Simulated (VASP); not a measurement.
# GaSe (R3m) in VASP: notebook

Runs on GaSe. Level: PBEsol. Tasks: single point.

Program: VASP 6.6.1. These are calculated values, not measurements. Logs are shortened: lines on timing, memory, paths and dates and some standing lists are left out, and cuts for length are marked.

## (1) Starting point

Symmetry: R3m, No. 160, trigonal system. The conventional cell has a = 3.774 Å, b = 3.774 Å, c = 26.114 Å, α = 90.00°, β = 90.00°, γ = 120.00°. Around Se (site symmetry 3m) lie 3 Ga at 2.47 Å. Around Se (site symmetry 3m) lie 3 Ga at 2.47 Å. Ga (site symmetry 3m) has 1 Ga at 2.44 Å and 3 Se at 2.47 Å as nearest neighbours. Ga (site symmetry 3m) is surrounded by 1 Ga at 2.44 Å and 3 Se at 2.47 Å.

Measurements of this composition are mostly on another form, of space group No. 187.

## (2) Single point, PBEsol

Input file INCAR:

```
PREC     = Accurate       # precision mode
ENCUT    = 500            # plane-wave cutoff, eV
EDIFF    = 1E-6           # SCF threshold, eV
ISMEAR   = 0              # smearing method
SIGMA    = 0.1            # smearing width, eV
LREAL    = False          # projectors in reciprocal space
LASPH    = True           # aspherical terms in the spheres
NELM     = 80             # most SCF steps
ALGO     = Normal         # electronic algorithm
ISIF     = 2              # what is computed and relaxed
LWAVE    = False          # write WAVECAR
LCHARG   = False          # write CHGCAR
GGA      = PS             # functional
```

Input file KPOINTS:

```
Automatic mesh
0
Gamma
  8 8 8
```

Input file POSCAR:

```
GaSe
1.0
    1.8870902652      1.0895120726      8.7046986292
   -1.8870902652      1.0895120726      8.7046986292
    0.0000000000     -2.1790241452      8.7046986292
Se Ga
2 2
Direct
    0.5759746700      0.5759746700      0.5759746700
    0.7576723700      0.7576723700      0.7576723700
    0.9535395200      0.9535395200      0.9535395200
    0.0468134400      0.0468134400      0.0468134400
```

Potentials or basis: VASP PAW PBE potentials, release 64 (Se, Ga).

Launch:

```sh
> cat potpaw_PBE.64/Se/POTCAR potpaw_PBE.64/Ga/POTCAR > POTCAR
> mpirun -np 1 vasp_std > vasp.out
```

OUTCAR:

```text
PREC = Accurate
   ENCUT = 500
   EDIFF = 1E-6
   ISMEAR = 0
   LREAL = False
   LASPH = True
   NELM = 80
   ISIF = 2
   GGA = PS

 ion  position               nearest neighbor table
   1  0.576  0.576  0.576-   3 2.47   3 2.47   3 2.47
   2  0.758  0.758  0.758-   4 2.47   4 2.47   4 2.47
   3  0.954  0.954  0.954-   4 2.44   1 2.47   1 2.47   1 2.47
   4  0.047  0.047  0.047-   3 2.44   2 2.47   2 2.47   2 2.47

  LATTYP: Found a trigonal (rhomboedric) cell.
 ALAT       =     8.9732895000
 COS(alpha) =     0.9115471185

  Lattice vectors:

 A1 = (   1.8870902652,   1.0895120726,   8.7046986292)
 A2 = (  -1.8870902652,   1.0895120726,   8.7046986292)
 A3 = (   0.0000000000,  -2.1790241452,   8.7046986292)

Analysis of symmetry for initial positions (statically):
=====================================================================
 Subroutine PRICEL returns:
 Original cell was already a primitive cell.

 Routine SETGRP: Setting up the symmetry group for a
 trigonal (rhombohedral) supercell.

 Subroutine GETGRP returns: Found  6 space group operations
 (whereof  6 operations were pure point group operations)
 out of a pool of 12 trial point group operations.

The static configuration has the point symmetry C_3v.

Analysis of symmetry for dynamics (positions and initial velocities):
=====================================================================
 Subroutine PRICEL returns:
 Original cell was already a primitive cell.

 Routine SETGRP: Setting up the symmetry group for a
 trigonal (rhombohedral) supercell.

 Subroutine GETGRP returns: Found  6 space group operations
 (whereof  6 operations were pure point group operations)
 out of a pool of 12 trial point group operations.

The dynamic configuration has the point symmetry C_3v.

 Subroutine INISYM returns: Found  6 space group operations
 (whereof  6 operations are pure point group operations),
 and found     1 'primitive' translations

----------------------------------------------------------------------------------------

                                     Primitive cell

  volume of cell :     107.3816

  direct lattice vectors                    reciprocal lattice vectors
     1.887090265  1.089512073  8.704698629     0.264958179  0.152973676  0.038293495
    -1.887090265  1.089512073  8.704698629    -0.264958179  0.152973676  0.038293495
     0.000000000 -2.179024145  8.704698629     0.000000000 -0.305947352  0.038293495

  length of vectors
     8.973289500  8.973289500  8.973289500     0.308334516  0.308334516  0.308334516

  position of ions in fractional coordinates (direct lattice)
     0.575974670  0.575974670  0.575974670
     0.757672370  0.757672370  0.757672370
     0.953539520  0.953539520  0.953539520
     0.046813440  0.046813440  0.046813440

  ion indices of the primitive-cell ions
   primitive index   ion index
                 1           1
                 2           2
                 3           3
                 4           4

----------------------------------------------------------------------------------------

 KPOINTS: Automatic mesh

Automatic generation of k-mesh.
 Grid dimensions read from file:
 generate k-points for:    8    8    8

 Generating k-lattice:

  Cartesian coordinates                     Fractional coordinates (reciprocal lattice)
     0.033119772  0.019121709  0.004786687     0.125000000  0.000000000  0.000000000
    -0.033119772  0.019121709  0.004786687     0.000000000  0.125000000  0.000000000
     0.000000000 -0.038243419  0.004786687     0.000000000  0.000000000  0.125000000

  Length of vectors
     0.038541815  0.038541815  0.038541815

  Shift w.r.t. Gamma in fractional coordinates (k-lattice)
     0.000000000  0.000000000  0.000000000

 Subroutine IBZKPT returns following result:
 ===========================================

 Found     65 irreducible k-points:

 Following reciprocal coordinates:
            Coordinates               Weight
  0.000000  0.000000  0.000000      1.000000
  0.125000  0.000000  0.000000      6.000000
  0.250000  0.000000  0.000000      6.000000
  0.375000  0.000000  0.000000      6.000000
  0.500000  0.000000  0.000000      3.000000
  0.125000  0.125000  0.000000      6.000000
[... 42 lines left out ...]
  0.500000  0.250000  0.250000      6.000000
 -0.375000  0.250000  0.250000      6.000000
 [... further k-points ...]
   k-points           NKPTS =     65   k-points in BZ     NKDIM =     65   number of bands    NBANDS=     13
   number of dos      NEDOS =    301   number of ions     NIONS =      4
   total plane-waves  NPLWV = 343000
   dimension x,y,z NGX =    70 NGY =   70 NGZ =   70
   dimension x,y,z NGXF=   140 NGYF=  140 NGZF=  140
   ions per type =               2   2
   NGX,Y,Z   is equivalent  to a cutoff of  12.97, 12.97, 12.97 a.u.
   NGXF,Y,Z  is equivalent  to a cutoff of  25.94, 25.94, 25.94 a.u.
 SYSTEM =  unknown system
   PREC   = accura    normal or accurate (medium, high low for compatibility)
   ISTART =      0    job   : 0-new  1-cont  2-samecut
   ICHARG =      2    charge: 1-file 2-atom 10-const
   ISPIN  =      1    spin polarized calculation?
   LNONCOLLINEAR =      F non collinear calculations
   LSORBIT =      F    spin-orbit coupling
   LASPH  =      T    aspherical Exc in radial PAW
   ENCUT  =  500.0 eV  36.75 Ry    6.06 a.u.  16.36 16.36 16.36*2*pi/ulx,y,z
   NELM   =     80;   NELMIN=  2; NELMDL= -5     # of ELM steps
   EDIFF  = 0.1E-05   stopping-criterion for ELM
   LREAL  =      F    real-space projection
   EDIFFG = 0.1E-04   stopping-criterion for IOM
   NSW    =      0    number of steps for IOM
   IBRION =     -1    ionic relax: 0-MD 1-quasi-New 2-CG
   NFREE  =      0    steps in history (QN), initial steepest desc. (CG)
   ISIF   =      2    stress and relaxation
   ISYM   =      2    0-nonsym 1-usesym 2-fastsym
   POTIM  = 0.5000    time-step for ionic-motion
   TEBEG  =    0.0;   TEEND  =   0.0 temperature during run
   PSTRESS=    0.0 pullay stress
   NELECT =      18.0000    total number of electrons
   NUPDOWN=      -1.0000    fix difference up-down
   EMIN   =  10.00;   EMAX   =-10.00  energy-range for DOS
   EFERMI =   0.00;   METHOD = LEGACY
   ISMEAR =     0;   SIGMA  =   0.10  broadening in eV -4-tet -1-fermi 0-gaus
   EFERMI_NEDOS =   21; number of points for ismear=-14 and -15
   IALGO  =     38    algorithm
   IMIX   =      4    mixing-type and parameters
     AMIX     =   0.40;   BMIX     =  1.00
     AMIX_MAG =   1.60;   BMIX_MAG =  1.00
  volume/ion in A,a.u.               =      26.85       181.16
  Fermi-wavevector in a.u.,A,eV,Ry     =   0.902656  1.705773 11.085870  0.814788
  Thomas-Fermi vector in A             =   2.025886
   LORBIT       =      0    0 simple, 1 ext, 2 COOP (PROOUT), +10 PAW based schemes
   GGA     = PS    functional components
   LHFCALC =     F    Hartree Fock is set to
   AEXX    =    0.0000 exact exchange contribution
   IVDW    =     0    specifies the selected vdW correction
   LEPSILON=     F    determine dielectric tensor
   LRPA    =     F    only Hartree local field effects (RPA)
 non-spin polarized calculation
 Gauss-broadening in eV      SIGMA  =   0.10
  energy-cutoff  :      500.00
  volume of cell :      107.38
 maximum number of plane-waves:      2744
 NGX is ok and might be reduce to    70
   NGX = 33   NGY = 33   NGZ = 33

 number of electron      18.0000000 magnetization

 Free energy of the ion-electron system (eV)
  ---------------------------------------------------
  ext. energy  EPLUGINS =         0.00000000
  ---------------------------------------------------
  free energy    TOTEN  =       -16.61777846 eV

  energy without entropy =      -16.61777846  energy(sigma->0) =      -16.61777846

 E-fermi :   1.6334     XC(G=0):  -8.5066

 val. band max:        1.1995520911   @ k =   0.5000   0.5000   0.5000
 cond. band min:       2.4722704133   @ k =   0.5000   0.5000   0.5000
 fundamental gap:      1.2727183222
 Fermi energy:         1.6333764736

 k-point     1 :       0.0000    0.0000    0.0000
  band No.  band energies     occupation
      1     -12.6180      2.00000
      2     -12.4119      2.00000
      3      -5.3448      2.00000
      4      -2.3130      2.00000
      5       0.1537      2.00000
      6       0.1537      2.00000
      7       0.2614      2.00000
      8       0.2614      2.00000
      9       0.2839      2.00000
     10       3.0590      0.00000
     11       3.6612      0.00000
     12       5.5188      0.00000
     13       5.5188      0.00000

 k-point     2 :       0.1250    0.0000    0.0000
  band No.  band energies     occupation
      1     -12.4794      2.00000
      2     -12.2823      2.00000
      3      -5.2612      2.00000
      4      -2.4533      2.00000
      5      -1.0159      2.00000
      6      -0.5974      2.00000
      7      -0.1005      2.00000
      8       0.0337      2.00000
      9       0.5432      2.00000
     10       3.8165      0.00000
     11       4.2567      0.00000
     12       5.1177      0.00000
     13       5.8059      0.00000

 k-point     3 :       0.2500    0.0000    0.0000
  band No.  band energies     occupation
      1     -12.1019      2.00000
      2     -11.9335      2.00000
      3      -5.2038      2.00000
      4      -3.3606      2.00000
      5      -2.3447      2.00000
      6      -1.1184      2.00000
      7      -0.6076      2.00000
      8      -0.4329      2.00000
      9       0.5212      2.00000
     10       3.3954      0.00000
     11       3.9131      0.00000
     12       5.7942      0.00000
     13       6.1771      0.00000
[... 561 lines left out ...]
 k-point    39 :      -0.1250    0.3750    0.1250
  band No.  band energies     occupation
      1     -11.4179      2.00000
      2     -11.3228      2.00000
      3      -5.6805      2.00000
      4      -4.6261      2.00000
      5      -2.5728      2.00000
      6      -2.1848      2.00000
      7      -2.0614      2.00000
      8      -0.6978      2.00000
      9      -0.1136      2.00000
     10       3.8115      0.00000
     11       4.2307      0.00000
     12       4.9513      0.00000
     13       6.6239      0.00000

 k-point    40 :       0.5000    0.5000    0.1250
  band No.  band energies     occupation
      1     -11.6112      2.00000
      2     -11.5381      2.00000
      3      -5.6318      2.00000
      4      -4.5466      2.00000
      5      -2.4542      2.00000
      6      -1.2546      2.00000
      7      -1.0603      2.00000
      8      -0.7749      2.00000
      9       0.0499      2.00000
     10       3.1459      0.00000
     11       3.3406      0.00000
     12       5.4039      0.00000
     13       5.5488      0.00000

 [... further k-points ...]
[... 5 lines left out ...]
  --------------------------------------------------------------------------------------
  -------------------------------------------------------------------------------------
  Total       -0.1093652     -0.1093652      0.2579995      0.0000000     -0.0000000      0.0000000
  in kB       -1.6317737     -1.6317737      3.8494599      0.0000000     -0.0000000      0.0000000
  external PRESSURE =       0.1953041 kB  Pullay stress =       0.0000000 kB

 VOLUME and BASIS-vectors are now :
 -----------------------------------------------------------------------------
  energy-cutoff  :      500.00
  volume of cell :      107.38
      direct lattice vectors                 reciprocal lattice vectors
     1.887090265  1.089512073  8.704698629     0.264958179  0.152973676  0.038293495
    -1.887090265  1.089512073  8.704698629    -0.264958179  0.152973676  0.038293495
     0.000000000 -2.179024145  8.704698629     0.000000000 -0.305947352  0.038293495

 POSITION                                       TOTAL-FORCE (eV/Angst)
 -----------------------------------------------------------------------------------
      0.00000      0.00000     15.04106         0.000000      0.000000     -0.155392
      0.00000      0.00000     19.78593         0.000000      0.000000      0.163454
      0.00000      0.00000     24.90082         0.000000      0.000000      0.121314
      0.00000      0.00000      1.22249         0.000000      0.000000     -0.129376
 -----------------------------------------------------------------------------------
    total drift:                               -0.000000      0.000000      0.000145

  FREE ENERGIE OF THE ION-ELECTRON SYSTEM (eV)
  ---------------------------------------------------
  free  energy   TOTEN  =       -16.6177784592 eV

  energy  without entropy=      -16.6177784592  energy(sigma->0) =      -16.61777846
```

Wall time 7.3 min (1 thread of Intel Xeon Platinum 8559C (Emerald Rapids), shared host); peak memory 0.7 GiB.

Results:

```
Free energy            : -16.6178 eV
Pressure               : 0.0 GPa
Largest force          : 0.163 eV/Å
Band gap on the k mesh : 1.27 eV, direct
```

Forces on the atoms (eV/Å):
```
Se   0.000  0.000 -0.155
Se   0.000  0.000  0.163
Ga   0.000  0.000  0.121
Ga   0.000  0.000 -0.129
```

Caveat: the PAW data sets were made with another functional, which shifts forces and pressure a little. A k mesh can miss the band edges.

(Part 1 of 2 ends here.)
